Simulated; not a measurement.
InGaP2:

```
In Ga P
1.0
     2.02737    1.17050    6.63434
    -2.02737    1.17050    6.63434
     0.00000   -2.34101    6.63434
In Ga P
1 1 2
Direct
  0.49975 0.49975 0.49975
  0.99978 0.99978 0.99978
  0.37004 0.37004 0.37004
  0.88043 0.88043 0.88043
```

The cell comes from a database or a generator and needn't be the stable form of this composition.

Base run:

| Item | Value |
| --- | --- |
| Program | unnamed code |
| Functional | PBEsol |
| Potentials or basis | built-in PAW |
| Cutoff | 420 eV |
| Density cutoff | 1680 eV |
| k mesh | 8 × 8 × 8 |
| Occupations | fermi-dirac, width 0.05 eV |
| Spin | no spin polarisation |

Its results: band gap on the k mesh 0.48 eV, direct; pressure -2.6 GPa; largest force 0.056 eV/Å.

**Question.** The run is repeated on the same cell with these changes: functional from PBEsol to LDA. What comes out?

**Answer.** Band gap on the k mesh 0.36 eV, direct; pressure -4.4 GPa; largest force 0.070 eV/Å.

LDA binds more tightly than PBEsol, so the same cell stands under less pressure.

Caveats: spin-orbit coupling is left out, which moves the levels of the heavy elements; the PAW data sets come from PBE, with cores solved anew for the run's functional, which leaves a small shift of forces and pressure.

Not every run made on this cell is shown here.

Wall times with 4 atoms in the input: PBEsol band structure, 20 s; LDA band structure, 26 s. They ran on one thread of Intel Xeon at 2.3 GHz. Launch command: `dft run input.yaml --threads 1 --pin off --max-ram 3584MiB --backend cpu --events-out ev --progress --plain --runs-dir out`. This isn't a like-for-like benchmark. The hosts were shared, and the program was a development build.
